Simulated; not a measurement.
Runs of the program on LaS. The structure is cubic, space group Fm-3m (No. 225). Conventional cell: a = 5.854 Å, b = 5.854 Å, c = 5.854 Å, α = 90.00°, β = 90.00°, γ = 90.00°. Around La (site symmetry m-3m) lie 6 S at 2.93 Å. Around S (site symmetry m-3m) lie 6 La at 2.93 Å.

```csv
level,U,hubbard projectors,double counting,gap on the mesh (eV),pressure (GPa),relaxed volume (Å³/atom)
PBEsol+D4,-,-,-,none,0.0,24.06
PBEsol+D3(BJ)-ATM,-,-,-,none,0.0,23.75
PBEsol+U,La f U = 3 eV,ortho-atomic (the default),fll (the default),none,0.0,(a)
PBEsol+U,La f U = 2 eV,ortho-atomic (the default),fll (the default),none,0.0,(b)
PBEsol+U,La f U = 5 eV,ortho-atomic (the default),fll (the default),none,0.0,24.87
```

Alike in all rows: task relaxation of cell and atoms; potentials or basis built-in PAW; no spin polarisation; cell relaxed; k mesh 8 × 8 × 8; cutoff (eV) 420; smearing fermi-dirac 0.05 eV.

Estimate the missing entries.

(a) 24.71; (b) 24.61.

Caveats: the plane-wave basis is chosen anew once the cell has moved, so the energies of steps on either side of that aren't comparable; the PAW data sets come from PBE, with cores solved anew for the run's functional, which leaves a small shift of forces and pressure; the magnetic or orbital state may not be the lowest (some runs); U without spin polarisation on a metal has little footing (some runs); pairwise dispersion overbinds metals, which lowers pressure and volume (some runs).

A k mesh can miss the band edges, and the runs leave out spin-orbit coupling on La.

A gap of «none» marks a metal or a gap under the smearing width.

Time and hardware: 5 timed runs behind this (inputs of 2 atoms) took 4.4 to 5.8 s of wall time each (median 4.9 s), on 2 threads of Arm Neoverse V1. Of these: PBEsol+D4 cell relaxation, 4.4 s; PBEsol+U cell relaxation (3 runs), 4.8 to 5.8 s each. The times give a sense of scale, and aren't a controlled comparison. The hosts were shared with other jobs. The program was a development build.
